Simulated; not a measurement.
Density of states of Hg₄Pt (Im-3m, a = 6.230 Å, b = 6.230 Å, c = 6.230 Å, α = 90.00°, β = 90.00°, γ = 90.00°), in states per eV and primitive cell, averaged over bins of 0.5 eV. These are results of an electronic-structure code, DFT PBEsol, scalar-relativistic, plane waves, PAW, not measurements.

Cutoff 420 eV; k points 8×8×8 on the computed 5-atom cell (Γ-centred); Gaussian smearing, width 0.10 eV; no spin polarisation.

The cell is relaxed at this level. The states (both spins) are summed by tetrahedra on a 12×12×12 mesh at the self-consistent density. Energies are bin centres; the table starts no lower than −8 eV and ends at 6 eV, or lower where the solved bands end.

It is a metal at this level.

```tsv
E − E_F (eV)	total	Hg 5d	Pt 5d	Hg 6s	Pt 6s
-7.80	13.90	11.86	1.09	0.87	0.05
-7.30	20.42	18.74	0.62	0.91	0.07
-6.80	23.05	21.89	0.31	0.72	0.06
-6.30	17.53	16.81	0.08	0.53	0.06
-5.80	4.82	4.05	0.05	0.56	0.14
-5.30	1.32	0.33	0.06	0.75	0.14
-4.80	1.53	0.31	0.17	0.88	0.11
-4.30	2.14	0.41	0.48	1.05	0.12
-3.80	4.54	0.81	1.96	1.38	0.23
-3.30	4.13	0.54	2.71	0.60	0.13
-2.80	5.71	0.70	4.03	0.75	0.06
-2.30	7.35	0.68	5.40	0.96	0.07
-1.80	1.26	0.09	0.48	0.44	0.08
-1.30	1.05	0.06	0.32	0.33	0.10
-0.80	1.61	0.08	0.33	0.50	0.17
-0.30	1.43	0.04	0.20	0.26	0.09
0.20	0.69	0.01	0.05	0.02	0.01
0.70	1.07	0.02	0.15	0.19	0.01
1.20	3.03	0.08	0.48	0.86	0.12
1.70	2.43	0.05	0.20	0.48	0.13
2.20	1.97	0.03	0.11	0.32	0.11
2.70	1.97	0.03	0.09	0.23	0.11
3.20	1.96	0.03	0.07	0.22	0.11
3.70	2.03	0.02	0.06	0.19	0.09
4.20	2.39	0.02	0.05	0.19	0.09
4.70	2.00	0.02	0.03	0.15	0.08
5.20	2.04	0.02	0.03	0.14	0.13
5.70	2.33	0.02	0.02	0.11	0.12
```

The columns after the total are the Löwdin projections on the occupied valence shells of the potentials. The rest of the total lies in shells that are empty in the free atom, which aren't projected, and between the atoms.

Spin-orbit coupling is left out, which matters for the bands of heavy elements.

Cost: 1 run of about 1.2 core-minutes, on Arm Neoverse V1 (shared hosts).